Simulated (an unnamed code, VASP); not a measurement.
**Two plane-wave programs on HBr**

File INCAR:

```
SYSTEM = HBr
  ALGO = Normal
  EDIFF = 1E-6
  ENCUT = 520
  GGA = PE
  ISIF = 2
  ISMEAR = -1
  LASPH = .True.
  LCHARG = .True.
  LELF = .True.
  LREAL = .False.
  LVHAR = .True.
  LWAVE = .False.
  NBANDS = 11
  NELM = 100
  PREC = Accurate
  SIGMA = 0.02
```

Contents of KPOINTS:

```
k-points
0
Gamma
  10 10 10
  0 0 0
```

The input POSCAR:

```
HBr
1.0
    0.0000000000      2.8200000000      3.0315000000
    2.7775000000      0.0000000000      3.0315000000
    2.7775000000      2.8200000000      0.0000000000
Br H
1 1
Direct
    0.5000000000      0.5000000000      0.5000000000
   -0.0016493485     -0.0016493485      0.0016493485
```

Input for the unnamed code:

```yaml
crystal:
  lattice:
    - [0.0, 2.82, 3.0315]
    - [2.7775, 0.0, 3.0315]
    - [2.7775, 2.82, 0.0]
  atoms:
    - { symbol: Br, position: [0.5, 0.5, 0.5] }
    - { symbol: H, position: [-0.0016493485, -0.0016493485, 0.0016493485] }
hamiltonian:
  xc: pbe
  pseudopotentials: { kind: nc }
kpoints:
  mp_grid: { grid: [10, 10, 10] }
scf:
  occupations: { method: fermi_dirac, width: 0.02 }
  convergence: { dr2_threshold: 1.0e-11 }
basis:
  ecutwfc: 1100
output:
  forces: true
```

Alike in both runs: task single point; functional PBE; k mesh 10 × 10 × 10; occupations fermi-dirac, width 0.02 eV; no spin polarisation.

```csv
,VASP,unnamed code
version,VASP 6.6.1,unnamed code
potentials or method,"VASP PAW PBE potentials, release 64 (Br, H)","scalar-relativistic, plane waves, norm-conserving pseudopotentials"
plane-wave cutoff (eV),520,1100
valence electrons in the cell,8,8
```

```csv
,VASP,unnamed code,unnamed code less VASP
rms of the force components (eV/Å),0.009,0.010,0.0000
```

Atom by atom the forces differ by 0.000 eV/Å (rms over components). The functional is the same, so the differences come from potentials, cutoffs and numerics.

Run times:

- unnamed code: 11 s of wall time on 2 threads of an Arm Neoverse V2, started by `dft run input.yaml --threads 2 --pin off --max-ram 4096MiB --backend cpu --events-out ev --progress --plain --runs-dir out`.

Each run was timed once on a shared host, so it is rough. A time includes anything else that the run computed. The unnamed code was a development build. These times show the scale of the cost.
